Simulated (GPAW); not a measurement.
Crystal: TaSe2.

```
Ta Se
1.0
     3.50985    0.00000    0.00000
    -1.75492    3.03962    0.00000
     0.00000    0.00000    6.59960
Ta Se
1 2
Direct
  0.00000 0.00000 0.00000
  0.33333 0.66667 0.24661
  0.66667 0.33333 0.75339
```

The cell is a database's computed one.

| Quantity | Value |
| --- | --- |
| Program | GPAW 26.7.0 |
| Task | relaxation of cell and atoms |
| Functional | revPBE |
| Dispersion | D4 |
| Potentials or basis | the program's PAW data sets (release 1.2.1) made for this functional |
| Cutoff | 600 eV |
| Basis | pw |
| k mesh | 9 × 9 × 4 |
| Occupations | fermi-dirac, width 0.05 eV |
| Spin | no spin polarisation |

At the start: pressure -1.0 GPa; volume 23.47 Å³/atom.

Task: How do energy, volume and symmetry change on relaxing?

Result: Over 12 steps the energy falls by 31.1 meV/atom and the volume is 21.08 Å³/atom (-10.2 %); space group P-3m1 (No. 164, to 0.05 Å).

Step by step:
```tsv
step	energy change (eV)	largest force (eV/Å)	pressure (GPa)	volume (Å³)
1	0.0000	0.4137	-1.00	70.41
2	-0.0063	0.3521	-1.20	70.26
3	-0.0411	0.1112	-2.43	68.42
4	-0.0490	0.1465	-2.14	67.55
5	-0.0609	0.0643	-0.59	65.62
6	-0.0643	0.0557	0.15	65.24
7	-0.0677	0.1754	0.77	64.94
8	-0.0726	0.2687	1.27	64.50
9	-0.0824	0.3281	1.67	63.63
10	-0.0896	0.2356	1.21	63.15
11	-0.0927	0.0862	0.38	63.20
12	-0.0933	0.0043	0.00	63.25
```

Final structure:
```
Ta Se
1.0
     3.44243    0.00000    0.00000
    -1.72122    2.98123    0.00000
     0.00000    0.00000    6.16262
Ta Se
1 2
Direct
  0.00000 0.00000 0.00000
  0.33333 0.66667 0.27182
  0.66667 0.33333 0.72818
```

Caveat: the real-space grid changes only in steps as the cell moves.

Time and hardware: the revPBE+D4 cell relaxation behind this (3 atoms in its input) took 13 min on one thread of Arm Neoverse V2. The host was shared, so the time is rough.
